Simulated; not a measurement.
# MoN2 (C2/m): relaxation of cell and atoms with PBEsol

Aim: the relaxation of cell and atoms of MoN2 with PBEsol.

Everything below comes from runs of the program. Logs are shortened: lines on timing, memory, paths and dates and some standing lists are left out, and cuts for length are marked.

### Step 1. Starting point

It takes space group C2/m (No. 12, monoclinic). The conventional cell has a = 10.729 Å, b = 3.738 Å, c = 4.185 Å, α = 90.00°, β = 112.27°, γ = 90.00°. Mo (site symmetry m) has 4 N at 1.84 to 2.01 Å as nearest neighbours. Around N (site symmetry m) lie 2 Mo at 1.84 to 2.01 Å. N (site symmetry m) is surrounded by 3 Mo at 1.97 to 2.16 Å.

The cell comes from a database or a generator and needn't be the stable form of this composition.

### Step 2. Relaxation of cell and atoms, PBEsol

Contents of input.yaml:

```yaml
crystal:
  lattice:
    - [5.364707, -1.869004, 0.0]
    - [5.364707, 1.869004, 0.0]
    - [-1.585762, 0.0, 3.873205]
  atoms:
    - { symbol: Mo, position: [0.616846, 0.616846, 0.307843] }
    - { symbol: Mo, position: [0.383154, 0.383154, 0.692157] }
    - { symbol: "N", position: [0.584995, 0.584995, 0.844912] }
    - { symbol: "N", position: [0.415005, 0.415005, 0.155088] }
    - { symbol: "N", position: [0.833405, 0.833405, 0.55653] }
    - { symbol: "N", position: [0.166595, 0.166595, 0.44347] }
hamiltonian:
  xc: pbesol
  pseudopotentials: { kind: paw }
kpoints:
  mp_grid: { grid: [8, 8, 7] }
scf:
  occupations: { method: fermi_dirac, width: 0.05 }
output:
  forces: true
  stress: true
  eigenvalues: true
  write_density: true
  write_potential: true
  elf: true
  volumetric_format: npy
relax:
  f_tol: 0.01
  max_steps: 40
  cell: { stress_tol: 0.05 }
```

Potentials or basis: built-in PAW.

The run is started by

```
$ dft run input.yaml --threads 2 --pin off --max-ram 5632MiB --backend cpu --events-out ev --progress --plain --runs-dir out
```

The log of the run:

```text
Warning: RAYON_NUM_THREADS=2 ignored (pool sized by the plan → 2); use --threads N
Engine: dft, aarch64-unknown-linux-gnu
Pseudopotentials: kind: paw
Pseudopotential: Mo, paw, valence charge 14, recommended cutoff 420 eV (normal), Mo.paw
Pseudopotential: N, paw, valence charge 5, recommended cutoff 420 eV (normal), N.paw
Functional definition: PBEsol
  exchange = pbesol_x
  correlation = pbesol_c
Crystal: 6 atoms, lattice volume = 77.671 Å³
Basis set: ecut = 420 eV, 1515 PW (Γ), exchange–correlation on 80×80×60 points (8 copies of the dense FFT grid, shifted against one another)
Bands: 30, of which v1, the nominal top of the filled ones, is band 24 counted from 1 (23 counted from 0)
Symmetry: 4 space group operations
Space group: C2/m (ITA 12), of the structure as read, at distance tolerance 4.3e-5 Å
k-points: 129 of 448
Non-local potential: Mo, projectors of the file, l = 0: 3, l = 1: 2, l = 2: 2, l = 3: 1
Non-local potential: N, projectors of the file, l = 0: 2, l = 1: 2, l = 2: 1
PAW form: soft (Blöchl's): semilocal exchange-correlation on the pseudo side does not see the compensation charge
PAW frozen core: Mo, regenerated for the run's functional, and the local potential with it (the file was generated under x = pbe(κ = 0.804, μ = 0.2195149727645171), c = pbe(β = 0.06672455060314922))
PAW frozen core: N, regenerated for the run's functional, and the local potential with it (the file was generated under x = pbe(κ = 0.804, μ = 0.2195149727645171), c = pbe(β = 0.06672455060314922))
PAW one-centre angular grid: Mo, 590 points (default); XC on 64 Gauss nodes
PAW one-centre angular grid: N, 110 points (default); XC on 64 Gauss nodes
Initial density: superposition of atomic densities (neutral atoms: chi_scale 0, normalization atom), corrected by the library's trained network
Initial wavefunctions: pseudopotential atomic-orbital guess
Functional: x = pbesol(κ = 0.804, μ = 0.12345679012345678), c = pbesol(β = 0.046)
SCF iter   1: F=—  HF=-11308.765133 eV  |F-HF|=—  |Δ(HF+E_count)|=         —  Δρ=1.15e-2  dr2=6.91e-2  ethr=1.77e-3  ⟨swp⟩=6.1  Hψ=15795  notcnv=0
preconditioner: auto → LDOS  [metal: Δε(μ)=0.014 eV  Ē_g=8.181 eV  σ=0.050 eV  W_gap=0.07  n_scr=18 (ndim 8)  ℏωp=23.8 eV  f_vac=0.065  D(μ)=1.37/eV (n_scr^D=6)  β→1.0]
SCF iter   2: F=—  HF=-11308.755196 eV  |F-HF|=—  |Δ(HF+E_count)|=   9.94e-3  Δρ=6.10e-3  dr2=3.17e-2  ethr=1.44e-4  ⟨swp⟩=2.0  Hψ=8447  notcnv=0  defer=67
SCF iter   3: F=—  HF=-11308.747254 eV  |F-HF|=—  |Δ(HF+E_count)|=   7.94e-3  Δρ=1.84e-3  dr2=3.24e-3  ethr=6.61e-5  ⟨swp⟩=2.0  Hψ=6488  notcnv=0  defer=67
SCF iter   4: F=—  HF=-11308.746959 eV  |F-HF|=—  |Δ(HF+E_count)|=   2.95e-4  Δρ=8.19e-4  dr2=6.23e-4  ethr=6.74e-6  ⟨swp⟩=2.0  Hψ=5381  notcnv=0  defer=67
SCF iter   5: F=—  HF=-11308.746888 eV  |F-HF|=—  |Δ(HF+E_count)|=   7.05e-5  Δρ=1.84e-4  dr2=2.46e-5  ethr=1.30e-6  ⟨swp⟩=2.2  Hψ=4702  notcnv=0  defer=67
SCF iter   6: F=—  HF=-11308.746875 eV  |F-HF|=—  |Δ(HF+E_count)|=   1.35e-5  Δρ=4.20e-5  dr2=1.26e-6  ethr=5.13e-8  ⟨swp⟩=2.4  Hψ=5487  notcnv=0  defer=67
SCF iter   7: F=-11308.746875 eV  HF=-11308.746875 eV  |F-HF|=1.40e-8  |Δ(HF+E_count)|=   1.23e-7  Δρ=7.40e-6  dr2=3.80e-8  ethr=2.08e-10  ⟨swp⟩=9.4  Hψ=26691  notcnv=0
SCF 1 converged in 7 iterations: F = -11308.746875 eV  dr2 = 3.80e-8
relax step   1: F+E_penalty+E_count = -11308.74687504 eV  Δ(F+E_penalty+E_count) = +0.000e0 eV  max|allowed force component| = 4.630e-1 eV/Å  Δτ_max = 0.0000 Å  P = -9.647 GPa  Ω = 77.671 Å³  (7 SCF iters, dr2 threshold 1.00e-7 eV, accepted)
Crystal: 6 atoms, lattice volume = 73.527 Å³
Basis set: ecut = 420 eV, 1441 PW (Γ), exchange–correlation on 80×80×60 points (8 copies of the dense FFT grid, shifted against one another)
Initial density: handed on by an earlier stage of this run
Initial wavefunctions: those handed on with the density
iter 1 solved again at ethr=5.65e-4 eV; its pass at ethr=3.10e-3 eV (dr2=2.71e-1 eV) is discarded
SCF iter   1: F=—  HF=-11308.920812 eV  |F-HF|=—  |Δ(HF+E_count)|=         —  Δρ=1.87e-2  dr2=2.90e-1  ethr=5.65e-4  ⟨swp⟩=1.0  Hψ=23463  notcnv=0
preconditioner: auto → LDOS  [metal: Δε(μ)=0.053 eV  Ē_g=8.513 eV  σ=0.050 eV  W_gap=0.24  n_scr=18 (ndim 8)  ℏωp=24.5 eV  f_vac=0.036  D(μ)=1.10/eV (n_scr^D=2)  β→1.0]
SCF iter   2: F=—  HF=-11309.037124 eV  |F-HF|=—  |Δ(HF+E_count)|=   1.16e-1  Δρ=3.49e-2  dr2=1.13e0  ethr=5.65e-4  ⟨swp⟩=2.4  Hψ=6787  notcnv=0  recentre
[... 348 lines left out ...]
iter 1 solved again at ethr=3.67e-8 eV; its pass at ethr=3.10e-3 eV (dr2=1.76e-5 eV) is discarded
SCF iter   1: F=—  HF=-11309.095079 eV  |F-HF|=—  |Δ(HF+E_count)|=         —  Δρ=1.86e-4  dr2=1.49e-5  ethr=3.67e-8  ⟨swp⟩=2.9  Hψ=21672  notcnv=0
preconditioner: auto → Kerker (q_TF=auto, 2.566 Å⁻¹)  [metal: Δε(μ)=0.029 eV  Ē_g=8.668 eV  σ=0.050 eV  W_gap=0.14  n_scr=22 (ndim 8)  ℏωp=25.2 eV  f_vac=0.010  D(μ)=0.59/eV (n_scr^D=2)]
SCF iter   2: F=—  HF=-11309.095075 eV  |F-HF|=—  |Δ(HF+E_count)|=   3.84e-6  Δρ=1.02e-4  dr2=4.47e-6  ethr=3.11e-8  ⟨swp⟩=1.0  Hψ=3870  notcnv=0
SCF iter   3: F=—  HF=-11309.095071 eV  |F-HF|=—  |Δ(HF+E_count)|=   3.75e-6  Δρ=1.87e-5  dr2=3.01e-7  ethr=9.30e-9  ⟨swp⟩=2.6  Hψ=5954  notcnv=0
SCF iter   4: F=—  HF=-11309.095071 eV  |F-HF|=—  |Δ(HF+E_count)|=   3.28e-8  Δρ=5.40e-6  dr2=3.02e-8  ethr=6.27e-10  ⟨swp⟩=2.4  Hψ=5912  notcnv=0
iter 5 did not close the SCF: its close was put off for the readings that it lacked (scf_convergence_deferred on its scf_iter line)
SCF iter   5: F=-11309.095071 eV  HF=-11309.095071 eV  |F-HF|=1.50e-9  |Δ(HF+E_count)|=   1.55e-9  Δρ=1.53e-6  dr2=4.60e-9  ethr=6.28e-11  ⟨swp⟩=2.0  Hψ=5738  notcnv=0
SCF iter   6: F=-11309.095071 eV  HF=-11309.095071 eV  |F-HF|=9.28e-11  |Δ(HF+E_count)|=  2.55e-11  Δρ=4.96e-7  dr2=3.62e-10  ethr=9.59e-12  ⟨swp⟩=5.5  Hψ=20770  notcnv=0
SCF 30 converged in 6 iterations: F = -11309.095071 eV  dr2 = 3.62e-10
relax step  30: F+E_penalty+E_count = -11309.09507136 eV  Δ(F+E_penalty+E_count) = -6.312e-5 eV  max|allowed force component| = 1.356e-3 eV/Å  Δτ_max = 0.0009 Å  P = +0.008 GPa  Ω = 69.315 Å³  energy of the carried Pulay correction = +4.667e-5 eV  (6 SCF iters, dr2 threshold 1.08e-8 eV, accepted)
iter 1 solved again at ethr=3.27e-7 eV; its pass at ethr=3.10e-3 eV (dr2=1.57e-4 eV) is discarded
SCF iter   1: F=—  HF=-11309.095056 eV  |F-HF|=—  |Δ(HF+E_count)|=         —  Δρ=4.87e-6  dr2=3.15e-9  ethr=3.27e-7  ⟨swp⟩=3.1  Hψ=25502  notcnv=0
eigensolver tolerance schedule: the retry pair's looser diagonalisation over-reported the residual by 49867.84 of it (diagonalisation noise at an unbounded share of the residual, at the tolerance the schedule requests for it); recorded, not acted on — ethr = c·dr2/N_el stays at c = 1.0e-1
preconditioner: auto → Kerker (q_TF=auto, 2.566 Å⁻¹)  [metal: Δε(μ)=0.029 eV  Ē_g=8.667 eV  σ=0.050 eV  W_gap=0.14  n_scr=22 (ndim 8)  ℏωp=25.2 eV  f_vac=0.010  D(μ)=0.59/eV (n_scr^D=2)]
SCF iter   2: F=—  HF=-11309.095051 eV  |F-HF|=—  |Δ(HF+E_count)|=   4.60e-6  Δρ=2.45e-6  dr2=9.68e-10  ethr=6.57e-12  ⟨swp⟩=3.7  Hψ=10040  notcnv=0
SCF iter   3: F=—  HF=-11309.095051 eV  |F-HF|=—  |Δ(HF+E_count)|=  9.90e-10  Δρ=1.16e-6  dr2=2.66e-10  ethr=2.02e-12  ⟨swp⟩=1.0  Hψ=3870  notcnv=0
iter 4 did not close the SCF: its close was put off for the readings that it lacked (scf_convergence_deferred on its scf_iter line)
SCF iter   4: F=-11309.095051 eV  HF=-11309.095051 eV  |F-HF|=2.18e-11  |Δ(HF+E_count)|=  3.20e-10  Δρ=1.56e-7  dr2=4.10e-11  ethr=1.00e-12  ⟨swp⟩=2.1  Hψ=5946  notcnv=0
iter 5 did not close the SCF: its close was put off for the readings that it lacked (scf_convergence_deferred on its scf_iter line)
SCF iter   5: F=-11309.095051 eV  HF=-11309.095051 eV  |F-HF|=7.28e-12  |Δ(HF+E_count)|=  3.64e-12  Δρ=5.55e-8  dr2=5.25e-12  ethr=1.00e-12  ⟨swp⟩=1.0  Hψ=3870  notcnv=0
iter 6 did not close the SCF: its close was put off for the readings that it lacked (scf_convergence_deferred on its scf_iter line)
SCF iter   6: F=-11309.095051 eV  HF=-11309.095051 eV  |F-HF|=1.82e-12  |Δ(HF+E_count)|=    0.00e0  Δρ=1.40e-8  dr2=1.22e-13  ethr=1.00e-12  ⟨swp⟩=1.0  Hψ=3870  notcnv=0
iter 7 did not close the SCF: its close was put off for the readings that it lacked (scf_convergence_deferred on its scf_iter line)
SCF iter   7: F=-11309.095051 eV  HF=-11309.095051 eV  |F-HF|=1.82e-12  |Δ(HF+E_count)|=  3.64e-12  Δρ=4.60e-9  dr2=1.01e-14  ethr=1.00e-12  ⟨swp⟩=1.0  Hψ=3870  notcnv=0
SCF iter   8: F=-11309.095051 eV  HF=-11309.095051 eV  |F-HF|=1.82e-12  |Δ(HF+E_count)|=    0.00e0  Δρ=1.72e-9  dr2=1.99e-15  ethr=1.00e-12  ⟨swp⟩=3.0  Hψ=11585  notcnv=0
SCF 31 converged in 8 iterations: F = -11309.095051 eV  dr2 = 1.99e-15
relax step  31: F+E_penalty+E_count = -11309.09505107 eV  Δ(F+E_penalty+E_count) = +2.029e-5 eV  max|allowed force component| = 1.355e-3 eV/Å  Δτ_max = 0.0000 Å  P = +0.008 GPa  Ω = 69.315 Å³  stress off target by 2.06e-2 GPa  SCF on the basis re-selected at this cell (its energy is not comparable with the rows above)  (8 SCF iters)
basis re-selected at this cell: Δ(F+E_penalty+E_count) = +2.029e-5 eV, ΔP = -0.001 GPa vs the last step (what re-selecting the basis moved, of the pressure what is left beyond the Pulay correction that the steps carried, after the strain that the cell walked since its last selection, with what the two solves' SCF thresholds leave and, on support functions, any second-order correction that the steps lacked; it is no measure of the basis error at this ecutwfc). This SCF's stress stands 2.06e-2 GPa from its target on what of the cell is left free (relax.cell.stress_tol is 5.00e-2 GPa) and its largest allowed force component is 1.35e-3 eV/Å (relax.f_tol is 1.00e-2 eV/Å): within both
SCF converged after 8 iterations
Free energy (F): -11309.095051 eV
Harris-Foulkes:  -11309.095051 eV  (|F-HF|=1.82e-12)
Internal energy: -11309.089557 eV  (E = F + TS)
E sigma→0 (E₀):  -11309.092304 eV
Entropy (-TS):   -0.005494 eV (-0.916 meV/atom)
Fermi energy:    11.879253 eV
--- Per-component energies (eV) ---
  E_band       = -302.795751
  E_kinetic    = 1395.790589
  E_local      = -3187.295947  (includes V_loc(G=0)·N_el)
  E_nonlocal   = 468.847131
  E_hartree    = 1069.484530
  E_xc         = -599.259800
  E_vxc        = -756.085912  (∫ρ·V_xc dr)
  E_paw        = -6774.408135  (= ΣΔE_a)
  E_vpaw       = -363.021031  (= ΣTr[D̂ρ^β])
  E_aug_tail   = 0.000358  (compensation charges beyond the density's cutoff)
  E_ewald      = -3682.779277
  E_core_change = 0.530994  (= ΣΔE_core)
  E_smearing   = -0.005494  (= −TS)
  E_closure    = 0.000000  (closes the sum)
  Σ components = -11309.095051   (vs F -11309.095051, Δ=0.00e0)
--- Forces (eV/Å), atoms counted from 1 ---
  atom   1  Mo     0.00135475     0.00000000     0.00118018
  atom   2  Mo    -0.00135475    -0.00000000    -0.00118018
  atom   3  N     -0.00068331    -0.00000000     0.00022527
  atom   4  N      0.00068331     0.00000000    -0.00022527
  atom   5  N     -0.00016601     0.00000000    -0.00040397
  atom   6  N      0.00016601    -0.00000000     0.00040397
  max |Σ_I F_I| component: 2.71e-19 eV/Å
--- Stress (GPa, compression-positive) ---
        0.006792      -0.000000       0.005858
       -0.000000      -0.001877       0.000000
        0.005858       0.000000       0.018138
  P = ⅓ Tr σ = 0.0077 GPa (0.077 kbar)
--- Band table (eV; the first three rows and the last of 129) ---
  k-point 0: bands = ["-49.8821", "-49.8502", "-24.2561", "-24.0361", "-24.0042", "-23.9906", "-23.9495", "-23.8835", "-3.8373", "-2.0851", "-1.7099", "-1.3583", "5.2866", "5.9132", "6.2987", "6.6622", "7.5234", "8.0532", "9.2447", "9.8055", "9.9827", "10.5974", "11.7470", "11.8742", "11.9035", "12.2345", "15.0080", "15.9794", "16.4842", "16.8319"]
  k-point 1: bands = ["-49.8804", "-49.8510", "-24.2440", "-24.0369", "-24.0089", "-24.0017", "-23.9550", "-23.9006", "-3.6655", "-2.0578", "-1.7364", "-1.2816", "5.2092", "6.0678", "6.3186", "6.5055", "7.4487", "8.1049", "9.4619", "9.6924", "9.9338", "10.3904", "11.1654", "11.6978", "12.0509", "13.2112", "14.6699", "15.0614", "16.3977", "16.7568"]
  k-point 2: bands = ["-49.8759", "-49.8532", "-24.2134", "-24.0444", "-24.0383", "-23.9965", "-23.9752", "-23.9400", "-3.2272", "-1.9591", "-1.8101", "-1.2145", "5.2843", "6.3652", "6.3662", "6.5450", "7.2797", "7.8954", "9.1865", "9.4777", "9.9670", "10.1069", "10.6658", "11.1806", "12.6399", "13.8127", "14.1194", "14.4337", "16.4528", "16.7338"]
  k-point 128: bands = ["-49.8704", "-49.8569", "-24.2013", "-24.1427", "-24.0401", "-23.9916", "-23.9713", "-23.9063", "-2.7735", "-1.8931", "-1.7948", "-1.3437", "5.4179", "5.8051", "6.3152", "7.2728", "7.8604", "7.9976", "8.7259", "9.0646", "9.0686", "9.9166", "10.3348", "11.1999", "12.9119", "13.6561", "13.9931", "15.0325", "16.8099", "16.8526"]
--- Relaxed structure (28 steps of the walk, 24 accepted, 3 SCFs on fresh bases) ---
  F+E_penalty+E_count = -11309.09505107 eV   max|allowed force component| = 1.355e-3 eV/Å   (the final SCF, on the basis selected at the relaxed cell)
  cell:  # Å, volume = 69.3152 Å³
    - [5.35336432758674, -1.7526804711366968, 0.6766537510403158]
    - [5.35336432758674, 1.7526804711366968, 0.6766537510403158]
    - [-1.0938795037724327, 0.0, 3.5555003898908875]
  atoms:
    - { symbol: Mo, position: [0.626459499987978, 0.626459499987978, 0.3131311981303811] }
    - { symbol: Mo, position: [0.373540500012022, 0.373540500012022, 0.6868688018696186] }
    - { symbol: N, position: [0.5599286215620798, 0.5599286215620798, 0.7769112770250813] }
    - { symbol: N, position: [0.4400713784379204, 0.4400713784379204, 0.2230887229749186] }
    - { symbol: N, position: [0.8042432185824151, 0.8042432185824151, 0.7107357712803403] }
    - { symbol: N, position: [0.19575678141758482, 0.19575678141758482, 0.28926422871965946] }
```

Wall time 4.9 min (2 threads of Arm Neoverse V2, shared host); peak memory 0.53 GiB.

Results:

```
Free energy                            : -11309.0951 eV
Relaxed volume                         : 11.55 Å³/atom
Relaxed cell                           : a = 5.673 Å, b = 5.673 Å, c = 3.720 Å, α = 99.41°, β = 99.41°, γ = 35.99°
Space group after relaxing (to 0.05 Å) : C2/m (No. 12)
Energy gained by relaxing              : 58.0 meV/atom
Ionic steps                            : 27
Pressure after relaxing                : 0.0 GPa
Band gap on the k mesh                 : none (metal or under the smearing width)
```

Step by step:
```tsv
step	energy change (eV)	largest force (eV/Å)	volume (Å³)
1	0.0000	0.5515	77.67
2	-0.1281	0.4382	73.53
3	-0.1391	0.2855	73.51
4	-0.1524	0.2374	73.65
5	-0.1736	0.1438	73.51
6	-0.1804	0.1004	73.83
7	-0.1826	0.0187	73.57
8	-0.1834	0.0589	73.68
9	-0.1866	0.1106	73.72
10	-0.1945	0.1774	73.62
11	-0.2021	0.4031	72.77
12	-0.2259	0.3443	72.15
13	-0.2499	0.2056	71.35
14	-0.2606	0.4795	70.70
15	-0.2776	0.4353	70.35
16	-0.3143	0.1673	69.98
17	-0.3225	0.2358	69.07
18	-0.3272	0.1020	69.61
19	-0.3297	0.0078	69.46
20	-0.3297	0.0025	69.46
21	-0.3449	0.0049	69.46
22	-0.3486	0.0346	69.22
23	-0.3484	0.0198	69.31
24	-0.3484	0.0035	69.33
25	-0.3481	0.0035	69.33
26	-0.3482	0.0018	69.32
27	-0.3482	0.0018	69.32
```

Final structure:
```cif
data_structure
_symmetry_space_group_name_H-M 'P 1'
_symmetry_Int_Tables_number 1
_cell_length_a 5.6735
_cell_length_b 5.6735
_cell_length_c 3.7200
_cell_angle_alpha 99.408
_cell_angle_beta 99.408
_cell_angle_gamma 35.989
_cell_volume 69.32
loop_
_atom_site_label
_atom_site_type_symbol
_atom_site_fract_x
_atom_site_fract_y
_atom_site_fract_z
_atom_site_occupancy
Mo1 Mo 0.62646 0.62646 0.31313 1
Mo2 Mo 0.37354 0.37354 0.68687 1
N1 N 0.55993 0.55993 0.77691 1
N2 N 0.44007 0.44007 0.22309 1
N3 N 0.80424 0.80424 0.71074 1
N4 N 0.19576 0.19576 0.28926 1
```

Caveat: the plane-wave basis is chosen anew once the cell has moved, so the energies of steps on either side of that aren't comparable; the pressure holds a Pulay correction of +0.5 GPa for the finite cutoff; the PAW data sets come from PBE, with cores solved anew for the run's functional, which leaves a small shift of forces and pressure.
